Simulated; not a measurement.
Field gradients of Mo₃S₄ from run to run

Cell of run 1: a COD entry.

```yaml
crystal:
  lattice:
    - [4.60000, 2.65581, 3.62667]
    - [-4.60000, 2.65581, 3.62667]
    - [0.00000, -5.31162, 3.62667]
  atoms:
    - { symbol: Mo, position: [0.21290, 0.40550, 0.55040] }
    - { symbol: Mo, position: [0.55040, 0.21290, 0.40550] }
    - { symbol: Mo, position: [0.40550, 0.55040, 0.21290] }
    - { symbol: Mo, position: [0.78710, 0.59450, 0.44960] }
    - { symbol: Mo, position: [0.44960, 0.78710, 0.59450] }
    - { symbol: Mo, position: [0.59450, 0.44960, 0.78710] }
    - { symbol: S, position: [0.21711, 0.21711, 0.21711] }
    - { symbol: S, position: [0.78289, 0.78289, 0.78289] }
    - { symbol: S, position: [0.38690, 0.13180, 0.73680] }
    - { symbol: S, position: [0.73680, 0.38690, 0.13180] }
    - { symbol: S, position: [0.13180, 0.73680, 0.38690] }
    - { symbol: S, position: [0.61310, 0.86820, 0.26320] }
    - { symbol: S, position: [0.26320, 0.61310, 0.86820] }
    - { symbol: S, position: [0.86820, 0.26320, 0.61310] }
```

Sites (sets of like atoms) are named by element and the number of their first atom in this list.

Relaxed positions (PBE, cell held):

```
CELL_PARAMETERS angstrom
4.60000 2.65581 3.62667
-4.60000 2.65581 3.62667
0.00000 -5.31162 3.62667
ATOMIC_POSITIONS crystal
Mo 0.21197 0.40549 0.55090
Mo 0.55090 0.21197 0.40549
Mo 0.40549 0.55090 0.21197
Mo 0.78803 0.59451 0.44910
Mo 0.44910 0.78803 0.59451
Mo 0.59451 0.44910 0.78803
S 0.21936 0.21936 0.21936
S 0.78064 0.78064 0.78064
S 0.38723 0.13173 0.73568
S 0.73568 0.38723 0.13173
S 0.13173 0.73568 0.38723
S 0.61277 0.86827 0.26432
S 0.26432 0.61277 0.86827
S 0.86827 0.26432 0.61277
```

All runs are DFT with the program (plane waves and PAW, scalar-relativistic unless spin–orbit coupling is named, Γ-centred meshes, Fermi–Dirac smearing where given) in this cell.

Run 1: PBE, gradients read without the response of the cores, atoms as given; 420 eV, 5×5×5 k-points, smearing 0.05 eV.
Run 2: PBE, gradients read without the response of the cores, atoms relaxed; 420 eV, 5×5×5 k-points, smearing 0.05 eV.
Run 3: r2SCAN, gradients read without the response of the cores, at the relaxed atoms; 500 eV, 5×5×5 k-points, smearing 0.05 eV.

| run | Mo V_zz (η) | S7 V_zz (η) | S9 V_zz (η) |
| --- | --- | --- | --- |
| 1 | 2.14 (0.65) | -0.97 (0.00) | -4.19 (0.84) |
| 2 | ? | ? | ? |
| 3 | 2.13 (0.49) | -1.20 (0.00) | -4.38 (0.90) |

V_zz in 10²¹ V/m².

(1) Estimate the row of run 2.

## Answers

(1) Mo: 2.22 (0.49); S7: -1.19 (0.00); S9: -4.14 (0.88). It lies nearest to run 1, from whose tensors on these sites it differs by 0.26 at most (largest principal value of the difference, on Mo). Taken one at a time, the functional (r2SCAN with its higher cutoff) moves the tensors on these sites by up to 0.28 (largest principal value of the change, on S9), the positions of the atoms (as given or relaxed) by 0.26 (Mo). Without a gap such differences can lie within the error of the k-mesh, so this order isn't firm.

Without spin–orbit coupling (the program notes it for Mo) the gradients can shift by some per cent, and by up to a factor of two, as the program warns. In runs 1, 2, 3 there is no gap above 0.1 eV, so the gradients can move by 10 % or more with the k-mesh. In runs 1, 3 the atoms aren't at the calculated equilibrium (largest force 0.31, 0.28 eV/Å).

Timing: 3 timed runs behind this (inputs of 14 atoms) took 19 to 48 s of wall time each, on one thread of Intel Xeon 6975P-C (Granite Rapids). Launch command: `dft run input.yaml --threads 1 --pin off --max-ram 3072MiB --backend cpu --events-out ev --progress --plain --runs-dir out`. The hosts were shared, so the times are rough. The program was a development build.
